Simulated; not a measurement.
YOF (R-3m) from a database of computed structures at its r2SCAN geometry, run in a plane-wave code at 2 levels of theory. No spin polarisation and no zero-point or thermal motion.

The HSE06 input:
```yaml
crystal:
  lattice:
    - [1.8982987664, 1.0959833038, 6.3009302872]
    - [-1.8982987664, 1.0959833038, 6.3009302872]
    - [0.0, -2.1919666076, 6.3009302872]
  atoms:
    - { symbol: "Y", position: [0.7415292593, 0.7415292593, 0.7415292593] }
    - { symbol: "Y", position: [0.2584707407, 0.2584707407, 0.2584707407] }
    - { symbol: O, position: [0.621262132, 0.621262132, 0.621262132] }
    - { symbol: O, position: [0.378737868, 0.378737868, 0.378737868] }
    - { symbol: F, position: [0.1304545222, 0.1304545222, 0.1304545222] }
    - { symbol: F, position: [0.8695454778, 0.8695454778, 0.8695454778] }
kpoints:
  mp_grid: { grid: [4, 4, 4] }
  band_path:
    path:
      - [0.0, 0.0, 0.0]
      - [0.5, 0.5, 0.5]
      - [0.8131632697, 0.1868367303, 0.5]
      - [0.5, -0.1868367303, 0.1868367303]
      - [0.5, 0.0, 0.0]
      - [0.3434183651, -0.3434183651, 0.0]
      - [0.6565816349, 0.0, 0.3434183651]
      - [0.5, 0.0, 0.5]
      - [-0.041667, 0.286458, -0.375]
      - [-0.010417, 0.328125, -0.34375]
      - [0.5, -0.1681530573, 0.1681530573]
    npoints: 1
hamiltonian:
  xc: hse06
scf:
  occupations: { method: fixed }
  n_extra_bands: 5
output:
  forces: true
  stress: true
  eigenvalues: true
```

Main results, then, where recorded, the levels near the gap in eV from the Fermi energy (columns number the bands from 0), one row a point of the path (Γ, T, H₂, H₀, L, S₀, S₂, F, (-0.042, 0.286, -3/8), (-0.010, 0.328, -0.344), H₀–L (0.10)):
```
Crystal: 6 atoms, lattice volume = 78.655 Å³
Symmetry: 12 space group operations
Space group: R-3m (ITA 166)
```
```
Basis set: ecut = 420 eV, 1533 PW (Γ), FFT grids on a1−a3, a2−a3, a3
k-points: 13 of 64
Exchange kernel: α = 0.2500, screened, ω = 0.2079 Å⁻¹, Wigner–Seitz truncation, v(0) = 1031.0325 eV·Å³, q-mesh 4×4×4
hybrid outer 1: dexx = +2.562e-2 eV, tail = 3.01e-5 eV
hybrid outer 2: dexx = +7.209e-7 eV, tail = 1.35e-8 eV, Δε = 1.97e-3 eV, ΔF = 9.14e-3 eV/Å
hybrid SCF converged: 2 outer / 12 inner (+2 warm-up)
Free energy (F): -10466.340294 eV
Fermi energy:    7.027826 eV
--- Forces (eV/Å), atoms counted from 1 ---
  atom   1  Y       0.00000      0.00000    -0.15270
  atom   2  Y       0.00000      0.00000      0.15270
  atom   3  O       0.00000      0.00000      0.02840
  atom   4  O       0.00000      0.00000    -0.02840
  atom   5  F       0.00000      0.00000    -0.01122
  atom   6  F       0.00000      0.00000      0.01122
--- Stress (GPa, compression-positive) ---
       -0.454808       0.000000       0.000000
        0.000000      -0.454808       0.000000
        0.000000       0.000000      -0.311373
  P = ⅓ Tr σ = -0.4070 GPa (-4.070 kbar)
```
```tsv
band_19	band_20	band_21	band_22	band_23	band_24	band_25	band_26
-1.514	-1.514	-0.918	-0.918	-0.026	7.336	8.164	8.164
-1.435	-1.435	-1.059	-1.059	-0.374	8.013	8.166	8.166
-1.383	-1.332	-0.592	-0.524	0.128	6.800	8.559	8.845
-1.383	-1.332	-0.592	-0.524	0.128	6.800	8.559	8.845
-1.613	-1.261	-0.632	-0.213	-0.205	7.526	8.215	8.692
-1.384	-1.342	-0.567	-0.537	0.137	6.786	8.679	8.697
-1.384	-1.342	-0.567	-0.537	0.137	6.786	8.679	8.697
-1.598	-1.382	-0.447	-0.321	-0.190	7.314	8.556	8.767
-1.377	-1.354	-0.566	-0.529	0.142	6.786	8.662	8.713
-1.379	-1.349	-0.566	-0.535	0.141	6.784	8.671	8.704
-1.383	-1.346	-0.564	-0.536	0.141	6.785	8.613	8.770
```

With HSE06 the valence top lies at k = (-0.042, 0.286, -3/8) and the conduction bottom at k = (-0.010, 0.328, -0.344), 6.642 eV higher; the smallest vertical gap, at k = (-0.010, 0.328, -0.344), is 6.643 eV. Least and direct gap differ so little that the kind isn't settled.

PBE0. Against the first input these blocks differ (the band path and keys that only write files left aside):
```yaml
hamiltonian:
  xc: pbe0
```

```
Basis set: ecut = 420 eV, 1533 PW (Γ), FFT grids on a1−a2, a2, −a2+a3
k-points: 13 of 64
hybrid outer 1: dexx = +3.326e-2 eV, tail = 4.25e-5 eV
hybrid outer 2: dexx = +1.841e-6 eV, tail = 2.12e-8 eV, Δε = 1.76e-3 eV, ΔF = 2.88e-3 eV/Å
hybrid SCF converged: 2 outer / 12 inner (+2 warm-up)
Free energy (F): -10466.301925 eV
Fermi energy:    6.630775 eV
--- Forces (eV/Å), atoms counted from 1 ---
  atom   1  Y       0.00000      0.00000    -0.13399
  atom   2  Y       0.00000      0.00000      0.13399
  atom   3  O       0.00000      0.00000      0.02319
  atom   4  O       0.00000      0.00000    -0.02319
  atom   5  F       0.00000      0.00000    -0.00835
  atom   6  F       0.00000      0.00000      0.00835
--- Stress (GPa, compression-positive) ---
       -0.501865       0.000000       0.000000
        0.000000      -0.501865       0.000000
        0.000000       0.000000      -0.367302
  P = ⅓ Tr σ = -0.4570 GPa (-4.570 kbar)
```
```tsv
band_19	band_20	band_21	band_22	band_23	band_24	band_25	band_26
-1.522	-1.522	-0.921	-0.921	-0.024	8.061	8.942	8.942
-1.442	-1.442	-1.065	-1.065	-0.381	8.744	8.945	8.945
-1.389	-1.339	-0.593	-0.526	0.127	7.557	9.333	9.622
-1.389	-1.339	-0.593	-0.526	0.127	7.557	9.333	9.622
-1.621	-1.270	-0.635	-0.214	-0.206	8.289	8.986	9.474
-1.391	-1.349	-0.568	-0.538	0.137	7.543	9.453	9.473
-1.391	-1.349	-0.568	-0.538	0.137	7.543	9.453	9.473
-1.605	-1.391	-0.448	-0.325	-0.190	8.077	9.337	9.546
-1.383	-1.360	-0.567	-0.530	0.141	7.543	9.435	9.489
-1.385	-1.355	-0.567	-0.535	0.140	7.541	9.445	9.480
-1.390	-1.352	-0.565	-0.536	0.141	7.542	9.386	9.547
```

With PBE0 the valence top lies at k = (-0.042, 0.286, -3/8) and the conduction bottom at k = (-0.010, 0.328, -0.344), 7.400 eV higher; the smallest vertical gap, at k = (-0.010, 0.328, -0.344), is 7.401 eV. Least and direct gap differ so little that the kind isn't settled. The mean pressure at these positions is -0.5 GPa, compression counted positive. The stress of a hybrid is loosely converged here.

Totals of different functionals can't be compared.

The runs are scalar-relativistic, without spin-orbit coupling.

The meshes of the hybrids are coarse, so their gaps aren't converged to the digits shown.

Wall time of the runs with 6 atoms in the input: PBE band structure, 4.1 s; PBE relaxation, 17 s; r2SCAN relaxation, 33 s; PBE0 single point, 55 s; HSE06 single point, 61 s. They ran on 4 threads of Arm Neoverse V2. Launch command: `dft run input.yaml --threads 4 --pin off --max-ram 6451MiB --backend cpu --events-out ev --progress --plain --runs-dir out`. The times give a sense of scale, and aren't a controlled comparison. The hosts were shared, and the program was a development build.
